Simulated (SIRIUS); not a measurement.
# TiRh (Pm-3m) in SIRIUS: convergence with k mesh

Aim: find how far k mesh must go before the results for TiRh settle, at PBE. This setting moves, with any that are tied to it; all else stays.

Everything below comes from runs of SIRIUS 7.12.0. Logs are shortened: lines on timing, memory, paths and dates and some standing lists are left out, and cuts for length are marked. The log counts tension as positive stress, the text compression.

## 1. Starting point

Symmetry: Pm-3m, No. 221, cubic system. The conventional cell has a = 3.115 Å, b = 3.115 Å, c = 3.115 Å, α = 90.00°, β = 90.00°, γ = 90.00°. Rh (site symmetry m-3m) has 8 Ti at 2.70 Å as nearest neighbours. Ti (site symmetry m-3m) has 8 Rh at 2.70 Å as nearest neighbours.

The cell comes from a database or a generator and needn't be the stable form of this composition.

## 2. With k mesh 1 × 1 × 1

File sirius.json:

```json
{
  "control": {
    "processing_unit": "cpu",
    "std_evp_solver_name": "lapack",
    "gen_evp_solver_name": "lapack",
    "verbosity": 2,
    "print_forces": true,
    "ortho_rf": true,
    "use_second_variation": true,
    "rmt_max": 3.0,
    "num_bands_to_print": 24,
    "save_wf": true
  },
  "parameters": {
    "electronic_structure_method": "full_potential_lapwlo",
    "xc_functionals": ["XC_GGA_X_PBE", "XC_GGA_C_PBE"],
    "core_relativity": "dirac",
    "valence_relativity": "iora",
    "num_fv_states": 26,
    "smearing": "fermi_dirac",
    "smearing_width": 0.0018374661,
    "pw_cutoff": 20,
    "gk_cutoff": 3.67,
    "lmax_apw": 11,
    "lmax_rho": 8,
    "lmax_pot": 8,
    "num_mag_dims": 0,
    "auto_rmt": 0,
    "ngridk": [1, 1, 1],
    "shiftk": [0, 0, 0],
    "num_dft_iter": 80,
    "energy_tol": 1e-07,
    "density_tol": 1e-05,
    "use_symmetry": true
  },
  "settings": {"tol_ne": 1e-10},
  "iterative_solver": {"type": "exact"},
  "mixer": {"type": "anderson", "beta": 0.5, "max_history": 8},
  "unit_cell": {
    "lattice_vectors": [[5.8868786029, 0.0, 0.0], [0.0, 5.8868786029, 0.0], [0.0, 0.0, 5.8868786029]],
    "atom_types": ["Rh", "Ti"],
    "atom_files": {"Rh": "Rh.json", "Ti": "Ti.json"},
    "atoms": {"Rh": [[0.0, 0.0, 0.0]], "Ti": [[0.5, 0.5, 0.5]]}
  }
}
```

File Rh.json:

```json
{
  "name": "rhodium",
  "symbol": "Rh",
  "number": 45,
  "mass": 102.9055,
  "rmin": 1e-06,
  "rmt": 2.54,
  "nrmt": 800,
  "rinf": 15.89,
  "core": "1s2s2p3s3p3d",
  "valence": [
    {"basis": [{"enu": 0.19, "dme": 0, "n": 0, "auto": 0}, {"enu": 0.19, "dme": 1, "n": 0, "auto": 0}]},
    {"l": 0, "n": 1, "basis": [{"enu": 0.29, "dme": 0, "n": 0, "auto": 0}]},
    {"l": 1, "n": 2, "basis": [{"enu": 0.29, "dme": 0, "n": 0, "auto": 0}]},
    {"l": 2, "n": 3, "basis": [{"enu": 0.29, "dme": 0, "n": 0, "auto": 0}]},
    {"l": 3, "n": 4, "basis": [{"enu": 0.29, "dme": 0, "n": 0, "auto": 0}]}
  ],
  "lo": [
    {"l": 0, "basis": [{"enu": 0.29, "dme": 0, "n": 0, "auto": 0}, {"enu": 0.29, "dme": 1, "n": 0, "auto": 0}]},
    {
      "l": 0,
      "basis": [{"enu": -2.5664, "dme": 0, "n": 4, "auto": 1}, {"enu": -2.5664, "dme": 1, "n": 4, "auto": 1}]
    },
    {
      "l": 0,
      "basis": [{"enu": -2.5664, "dme": 1, "n": 4, "auto": 1}, {"enu": 0.29, "dme": 0, "n": 0, "auto": 0}]
    },
    {"l": 0, "basis": [{"enu": 0.29, "dme": 0, "n": 0, "auto": 0}, {"enu": 2.77, "dme": 0, "n": 0, "auto": 0}]},
    {"l": 1, "basis": [{"enu": 0.29, "dme": 0, "n": 0, "auto": 0}, {"enu": 0.29, "dme": 1, "n": 0, "auto": 0}]},
    {
      "l": 1,
      "basis": [{"enu": -1.3962, "dme": 0, "n": 4, "auto": 1}, {"enu": -1.3962, "dme": 1, "n": 4, "auto": 1}]
    },
    {
      "l": 1,
      "basis": [{"enu": -1.3962, "dme": 1, "n": 4, "auto": 1}, {"enu": 0.29, "dme": 0, "n": 0, "auto": 0}]
    },
    {"l": 1, "basis": [{"enu": 0.29, "dme": 0, "n": 0, "auto": 0}, {"enu": 3.142, "dme": 0, "n": 0, "auto": 0}]},
    {"l": 2, "basis": [{"enu": 0.29, "dme": 0, "n": 0, "auto": 0}, {"enu": 0.29, "dme": 1, "n": 0, "auto": 0}]},
    {"l": 2, "basis": [{"enu": 0.29, "dme": 1, "n": 0, "auto": 0}, {"enu": 0.29, "dme": 2, "n": 0, "auto": 0}]},
    {"l": 2, "basis": [{"enu": 0.29, "dme": 0, "n": 0, "auto": 0}, {"enu": 2.708, "dme": 0, "n": 0, "auto": 0}]},
    {"l": 3, "basis": [{"enu": 0.29, "dme": 0, "n": 0, "auto": 0}, {"enu": 0.29, "dme": 1, "n": 0, "auto": 0}]},
    {"l": 3, "basis": [{"enu": 0.29, "dme": 0, "n": 0, "auto": 0}, {"enu": 2.987, "dme": 0, "n": 0, "auto": 0}]}
  ],
  "free_atom": [... radial grid and density of the free atom, the start of the SCF ...]
}
```

File Ti.json:

```json
{
  "name": "titanium",
  "symbol": "Ti",
  "number": 22,
  "mass": 47.867,
  "rmin": 1e-06,
  "rmt": 2.4,
  "nrmt": 800,
  "rinf": 17.51,
  "core": "1s2s2p",
  "valence": [
    {"basis": [{"enu": 0.19, "dme": 0, "n": 0, "auto": 0}, {"enu": 0.19, "dme": 1, "n": 0, "auto": 0}]},
    {"l": 0, "n": 1, "basis": [{"enu": 0.29, "dme": 0, "n": 0, "auto": 0}]},
    {"l": 1, "n": 2, "basis": [{"enu": 0.29, "dme": 0, "n": 0, "auto": 0}]},
    {"l": 2, "n": 3, "basis": [{"enu": 0.29, "dme": 0, "n": 0, "auto": 0}]},
    {"l": 3, "n": 4, "basis": [{"enu": 0.29, "dme": 0, "n": 0, "auto": 0}]}
  ],
  "lo": [
    {"l": 0, "basis": [{"enu": 0.29, "dme": 0, "n": 0, "auto": 0}, {"enu": 0.29, "dme": 1, "n": 0, "auto": 0}]},
    {
      "l": 0,
      "basis": [{"enu": -1.8303, "dme": 0, "n": 3, "auto": 1}, {"enu": -1.8303, "dme": 1, "n": 3, "auto": 1}]
    },
    {
      "l": 0,
      "basis": [{"enu": -1.8303, "dme": 1, "n": 3, "auto": 1}, {"enu": 0.29, "dme": 0, "n": 0, "auto": 0}]
    },
    {"l": 0, "basis": [{"enu": 0.29, "dme": 0, "n": 0, "auto": 0}, {"enu": 3.0678, "dme": 0, "n": 0, "auto": 0}]},
    {"l": 1, "basis": [{"enu": 0.29, "dme": 0, "n": 0, "auto": 0}, {"enu": 0.29, "dme": 1, "n": 0, "auto": 0}]},
    {
      "l": 1,
      "basis": [{"enu": -0.9703, "dme": 0, "n": 3, "auto": 1}, {"enu": -0.9703, "dme": 1, "n": 3, "auto": 1}]
    },
    {
      "l": 1,
      "basis": [{"enu": -0.9703, "dme": 1, "n": 3, "auto": 1}, {"enu": 0.29, "dme": 0, "n": 0, "auto": 0}]
    },
    {"l": 1, "basis": [{"enu": 0.29, "dme": 0, "n": 0, "auto": 0}, {"enu": 3.4844, "dme": 0, "n": 0, "auto": 0}]},
    {"l": 2, "basis": [{"enu": 0.29, "dme": 0, "n": 0, "auto": 0}, {"enu": 0.29, "dme": 1, "n": 0, "auto": 0}]},
    {"l": 2, "basis": [{"enu": 0.29, "dme": 1, "n": 0, "auto": 0}, {"enu": 0.29, "dme": 2, "n": 0, "auto": 0}]},
    {"l": 2, "basis": [{"enu": 0.29, "dme": 0, "n": 0, "auto": 0}, {"enu": 2.9983, "dme": 0, "n": 0, "auto": 0}]},
    {"l": 3, "basis": [{"enu": 0.29, "dme": 0, "n": 0, "auto": 0}, {"enu": 0.29, "dme": 1, "n": 0, "auto": 0}]},
    {"l": 3, "basis": [{"enu": 0.29, "dme": 0, "n": 0, "auto": 0}, {"enu": 3.3108, "dme": 0, "n": 0, "auto": 0}]}
  ],
  "free_atom": [... radial grid and density of the free atom, the start of the SCF ...]
}
```

File sirius_start.json:

```json
{
  "control": {
    "processing_unit": "cpu",
    "std_evp_solver_name": "lapack",
    "gen_evp_solver_name": "lapack",
    "verbosity": 1,
    "print_forces": false,
    "ortho_rf": true,
    "use_second_variation": true,
    "rmt_max": 3.0,
    "num_bands_to_print": 24,
    "save_wf": false
  },
  "parameters": {
    "electronic_structure_method": "full_potential_lapwlo",
    "xc_functionals": ["XC_LDA_X", "XC_LDA_C_PW"],
    "core_relativity": "dirac",
    "valence_relativity": "iora",
    "num_fv_states": 26,
    "smearing": "fermi_dirac",
    "smearing_width": 0.0055123983,
    "pw_cutoff": 20,
    "gk_cutoff": 2.93,
    "lmax_apw": 11,
    "lmax_rho": 8,
    "lmax_pot": 8,
    "num_mag_dims": 0,
    "auto_rmt": 0,
    "ngridk": [1, 1, 1],
    "shiftk": [0, 0, 0],
    "num_dft_iter": 30,
    "energy_tol": 0.01,
    "density_tol": 0.05,
    "use_symmetry": true
  },
  "settings": {"tol_ne": 1e-10},
  "iterative_solver": {"type": "exact"},
  "mixer": {"type": "anderson", "beta": 0.5, "max_history": 8},
  "unit_cell": {
    "lattice_vectors": [[5.8868786029, 0.0, 0.0], [0.0, 5.8868786029, 0.0], [0.0, 0.0, 5.8868786029]],
    "atom_types": ["Rh", "Ti"],
    "atom_files": {"Rh": "Rh.json", "Ti": "Ti.json"},
    "atoms": {"Rh": [[0.0, 0.0, 0.0]], "Ti": [[0.5, 0.5, 0.5]]}
  }
}
```

Potentials or basis: all-electron FP-LAPW, apw+lo standard.

The run is started by

```bash
$ OMP_NUM_THREADS=1 sirius.scf --input=sirius_start.json --output=start.json
$ OMP_NUM_THREADS=1 sirius.scf --input=sirius.json --output=output.json --task=1
```

It took 75 s on 1 thread of Arm Neoverse V1, shared host; peak memory 0.34 GiB.

Results:

- Free energy: -153455.7678 eV
- Band gap on the k mesh: none (metal or under the smearing width)
- All electrons inside the program's atomic spheres: Rh 44.13; Ti 20.49 (radii Rh 2.54, Ti 2.4 bohr)

## 3. With k mesh 3 × 3 × 3

sirius.json, as its differences from that of step 2:

```diff
@@ -28,3 +28,3 @@
     "auto_rmt": 0,
-    "ngridk": [1, 1, 1],
+    "ngridk": [3, 3, 3],
     "shiftk": [0, 0, 0],
```

Rh.json is that of step 2.

Ti.json is that of step 2.

sirius_start.json is that of step 2.

Potentials or basis: all-electron FP-LAPW, apw+lo standard.

The run is started by

```bash
$ OMP_NUM_THREADS=1 sirius.scf --input=sirius_start.json --output=start.json
$ OMP_NUM_THREADS=1 sirius.scf --input=sirius.json --output=output.json --task=1
```

It took 53 s on 1 thread of Arm Neoverse V1, shared host; peak memory 0.34 GiB.

Results:

* Free energy: -153449.1326 eV
* Band gap on the k mesh: none (metal or under the smearing width)
* All electrons inside the program's atomic spheres: Rh 44.05; Ti 20.37 (radii Rh 2.54, Ti 2.4 bohr)

## 4. With k mesh 4 × 4 × 4

sirius.json, as its differences from that of step 3:

```diff
@@ -28,3 +28,3 @@
     "auto_rmt": 0,
-    "ngridk": [3, 3, 3],
+    "ngridk": [4, 4, 4],
     "shiftk": [0, 0, 0],
```

File Rh.json:

```json
{
  "name": "rhodium",
  "symbol": "Rh",
  "number": 45,
  "mass": 102.9055,
  "rmin": 1e-06,
  "rmt": 2.54,
  "nrmt": 800,
  "rinf": 15.89,
  "core": "1s2s2p3s3p3d",
  "valence": [
    {"basis": [{"enu": 0.16, "dme": 0, "n": 0, "auto": 0}, {"enu": 0.16, "dme": 1, "n": 0, "auto": 0}]},
    {"l": 0, "n": 1, "basis": [{"enu": 0.26, "dme": 0, "n": 0, "auto": 0}]},
    {"l": 1, "n": 2, "basis": [{"enu": 0.26, "dme": 0, "n": 0, "auto": 0}]},
    {"l": 2, "n": 3, "basis": [{"enu": 0.26, "dme": 0, "n": 0, "auto": 0}]},
    {"l": 3, "n": 4, "basis": [{"enu": 0.26, "dme": 0, "n": 0, "auto": 0}]}
  ],
  "lo": [
    {"l": 0, "basis": [{"enu": 0.26, "dme": 0, "n": 0, "auto": 0}, {"enu": 0.26, "dme": 1, "n": 0, "auto": 0}]},
    {
      "l": 0,
      "basis": [{"enu": -2.5964, "dme": 0, "n": 4, "auto": 1}, {"enu": -2.5964, "dme": 1, "n": 4, "auto": 1}]
    },
    {
      "l": 0,
      "basis": [{"enu": -2.5964, "dme": 1, "n": 4, "auto": 1}, {"enu": 0.26, "dme": 0, "n": 0, "auto": 0}]
    },
    {"l": 0, "basis": [{"enu": 0.26, "dme": 0, "n": 0, "auto": 0}, {"enu": 2.74, "dme": 0, "n": 0, "auto": 0}]},
    {"l": 1, "basis": [{"enu": 0.26, "dme": 0, "n": 0, "auto": 0}, {"enu": 0.26, "dme": 1, "n": 0, "auto": 0}]},
    {
      "l": 1,
      "basis": [{"enu": -1.4262, "dme": 0, "n": 4, "auto": 1}, {"enu": -1.4262, "dme": 1, "n": 4, "auto": 1}]
    },
    {
      "l": 1,
      "basis": [{"enu": -1.4262, "dme": 1, "n": 4, "auto": 1}, {"enu": 0.26, "dme": 0, "n": 0, "auto": 0}]
    },
    {"l": 1, "basis": [{"enu": 0.26, "dme": 0, "n": 0, "auto": 0}, {"enu": 3.112, "dme": 0, "n": 0, "auto": 0}]},
    {"l": 2, "basis": [{"enu": 0.26, "dme": 0, "n": 0, "auto": 0}, {"enu": 0.26, "dme": 1, "n": 0, "auto": 0}]},
    {"l": 2, "basis": [{"enu": 0.26, "dme": 1, "n": 0, "auto": 0}, {"enu": 0.26, "dme": 2, "n": 0, "auto": 0}]},
    {"l": 2, "basis": [{"enu": 0.26, "dme": 0, "n": 0, "auto": 0}, {"enu": 2.678, "dme": 0, "n": 0, "auto": 0}]},
    {"l": 3, "basis": [{"enu": 0.26, "dme": 0, "n": 0, "auto": 0}, {"enu": 0.26, "dme": 1, "n": 0, "auto": 0}]},
    {"l": 3, "basis": [{"enu": 0.26, "dme": 0, "n": 0, "auto": 0}, {"enu": 2.957, "dme": 0, "n": 0, "auto": 0}]}
  ],
  "free_atom": [... radial grid and density of the free atom, the start of the SCF ...]
}
```

File Ti.json:

```json
{
  "name": "titanium",
  "symbol": "Ti",
  "number": 22,
  "mass": 47.867,
  "rmin": 1e-06,
  "rmt": 2.4,
  "nrmt": 800,
  "rinf": 17.51,
  "core": "1s2s2p",
  "valence": [
    {"basis": [{"enu": 0.16, "dme": 0, "n": 0, "auto": 0}, {"enu": 0.16, "dme": 1, "n": 0, "auto": 0}]},
    {"l": 0, "n": 1, "basis": [{"enu": 0.26, "dme": 0, "n": 0, "auto": 0}]},
    {"l": 1, "n": 2, "basis": [{"enu": 0.26, "dme": 0, "n": 0, "auto": 0}]},
    {"l": 2, "n": 3, "basis": [{"enu": 0.26, "dme": 0, "n": 0, "auto": 0}]},
    {"l": 3, "n": 4, "basis": [{"enu": 0.26, "dme": 0, "n": 0, "auto": 0}]}
  ],
  "lo": [
    {"l": 0, "basis": [{"enu": 0.26, "dme": 0, "n": 0, "auto": 0}, {"enu": 0.26, "dme": 1, "n": 0, "auto": 0}]},
    {
      "l": 0,
      "basis": [{"enu": -1.8603, "dme": 0, "n": 3, "auto": 1}, {"enu": -1.8603, "dme": 1, "n": 3, "auto": 1}]
    },
    {
      "l": 0,
      "basis": [{"enu": -1.8603, "dme": 1, "n": 3, "auto": 1}, {"enu": 0.26, "dme": 0, "n": 0, "auto": 0}]
    },
    {"l": 0, "basis": [{"enu": 0.26, "dme": 0, "n": 0, "auto": 0}, {"enu": 3.0378, "dme": 0, "n": 0, "auto": 0}]},
    {"l": 1, "basis": [{"enu": 0.26, "dme": 0, "n": 0, "auto": 0}, {"enu": 0.26, "dme": 1, "n": 0, "auto": 0}]},
    {
      "l": 1,
      "basis": [{"enu": -1.0003, "dme": 0, "n": 3, "auto": 1}, {"enu": -1.0003, "dme": 1, "n": 3, "auto": 1}]
    },
    {
      "l": 1,
      "basis": [{"enu": -1.0003, "dme": 1, "n": 3, "auto": 1}, {"enu": 0.26, "dme": 0, "n": 0, "auto": 0}]
    },
    {"l": 1, "basis": [{"enu": 0.26, "dme": 0, "n": 0, "auto": 0}, {"enu": 3.4544, "dme": 0, "n": 0, "auto": 0}]},
    {"l": 2, "basis": [{"enu": 0.26, "dme": 0, "n": 0, "auto": 0}, {"enu": 0.26, "dme": 1, "n": 0, "auto": 0}]},
    {"l": 2, "basis": [{"enu": 0.26, "dme": 1, "n": 0, "auto": 0}, {"enu": 0.26, "dme": 2, "n": 0, "auto": 0}]},
    {"l": 2, "basis": [{"enu": 0.26, "dme": 0, "n": 0, "auto": 0}, {"enu": 2.9683, "dme": 0, "n": 0, "auto": 0}]},
    {"l": 3, "basis": [{"enu": 0.26, "dme": 0, "n": 0, "auto": 0}, {"enu": 0.26, "dme": 1, "n": 0, "auto": 0}]},
    {"l": 3, "basis": [{"enu": 0.26, "dme": 0, "n": 0, "auto": 0}, {"enu": 3.2808, "dme": 0, "n": 0, "auto": 0}]}
  ],
  "free_atom": [... radial grid and density of the free atom, the start of the SCF ...]
}
```

sirius_start.json, as its differences from that of step 3:

```diff
@@ -28,3 +28,3 @@
     "auto_rmt": 0,
-    "ngridk": [1, 1, 1],
+    "ngridk": [2, 2, 2],
     "shiftk": [0, 0, 0],
```

The run is started by

```bash
$ OMP_NUM_THREADS=1 sirius.scf --input=sirius_start.json --output=start.json
$ OMP_NUM_THREADS=1 sirius.scf --input=sirius.json --output=output.json --task=1
```

Wall time 63 s (1 thread of Arm Neoverse V1, shared host); peak memory 0.36 GiB.

What came out:

- Free energy: -153448.8324 eV
- Band gap on the k mesh: none (metal or under the smearing width)
- All electrons inside the program's atomic spheres: Rh 44.05; Ti 20.36 (radii Rh 2.54, Ti 2.4 bohr)

## 5. With k mesh 5 × 5 × 5

sirius.json, as its differences from that of step 4:

```diff
@@ -28,3 +28,3 @@
     "auto_rmt": 0,
-    "ngridk": [4, 4, 4],
+    "ngridk": [5, 5, 5],
     "shiftk": [0, 0, 0],
```

Rh.json is that of step 4.

Ti.json is that of step 4.

sirius_start.json is that of step 4.

The run is started by

```bash
$ OMP_NUM_THREADS=1 sirius.scf --input=sirius_start.json --output=start.json
$ OMP_NUM_THREADS=1 sirius.scf --input=sirius.json --output=output.json --task=1
```

It took 63 s on 1 thread of Arm Neoverse V1, shared host; peak memory 0.36 GiB.

Results:

- Free energy: -153448.8912 eV
- Band gap on the k mesh: none (metal or under the smearing width)
- All electrons inside the program's atomic spheres: Rh 44.04; Ti 20.38 (radii Rh 2.54, Ti 2.4 bohr)

## 6. With k mesh 7 × 7 × 7

sirius.json, as its differences from that of step 5:

```diff
@@ -28,3 +28,3 @@
     "auto_rmt": 0,
-    "ngridk": [5, 5, 5],
+    "ngridk": [7, 7, 7],
     "shiftk": [0, 0, 0],
```

Rh.json is that of step 5.

Ti.json is that of step 5.

sirius_start.json, as its differences from that of step 5:

```diff
@@ -28,3 +28,3 @@
     "auto_rmt": 0,
-    "ngridk": [2, 2, 2],
+    "ngridk": [3, 3, 3],
     "shiftk": [0, 0, 0],
```

Potentials or basis: all-electron FP-LAPW, apw+lo standard.

The run is started by

```bash
$ OMP_NUM_THREADS=1 sirius.scf --input=sirius_start.json --output=start.json
$ OMP_NUM_THREADS=1 sirius.scf --input=sirius.json --output=output.json --task=1
```

Run time: 72 s. Hardware: 1 thread of Arm Neoverse V1, shared host; peak memory 0.39 GiB.

Results:

- Free energy: -153448.8742 eV
- Band gap on the k mesh: none (metal or under the smearing width)
- All electrons inside the program's atomic spheres: Rh 44.04; Ti 20.37 (radii Rh 2.54, Ti 2.4 bohr)

[end of part 1 of 2]
